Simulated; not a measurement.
InGaAs$_{2}$ (P-4m2) under several functionals

Plane-wave DFT with scalar-relativistic PAW potentials. The same structure was relaxed (cell and atoms, symmetry kept) in separate runs at each level. Whether it is the stable form of this composition wasn't checked. No spin polarisation.

```csv
level,cutoff (eV),k mesh,V (Å³/atom),a (Å),c (Å),gap (eV)
PBEsol,420,10×10×8,25.348,4.144,5.904,0.00
r2SCAN,500,8×8×6,25.540,4.153,5.922,0.30
PBE,420,10×10×8,26.573,4.209,6.000,0.00
```

**Question.** Where does PBE+D3(BJ) (420 eV, k mesh 10×10×8) fall?

**Answer.** V (Å³/atom) 25.610, a (Å) 4.157, c (Å) 5.928, gap (eV) 0.00. Its volume is between those of r2SCAN and PBE. The usual order of volumes, PBEsol < PBE, holds here (25.348, 26.573 Å³/atom). As a rule PBEsol, built on the gradient expansion of slowly varying densities, lies between LDA and PBE; PBE's stronger gradient term for exchange weakens bonds. Adding D3 to PBE changes the volume by -3.6 %; the term is attractive, so it pulls cells in. r2SCAN lies 3.9 % under PBE in volume. Each gap belongs to its own cell, so it mixes the functional's effect with that of the volume; gaps are the least found on the k mesh or on a band path.

Run times: 4 timed runs behind this (inputs of 4 atoms) took 51 s to 3.7 min of wall time each, on 1 to 2 threads of various AMD EPYC, Arm Neoverse and Intel Xeon processors. The hosts were shared with other jobs. The program was a development build.
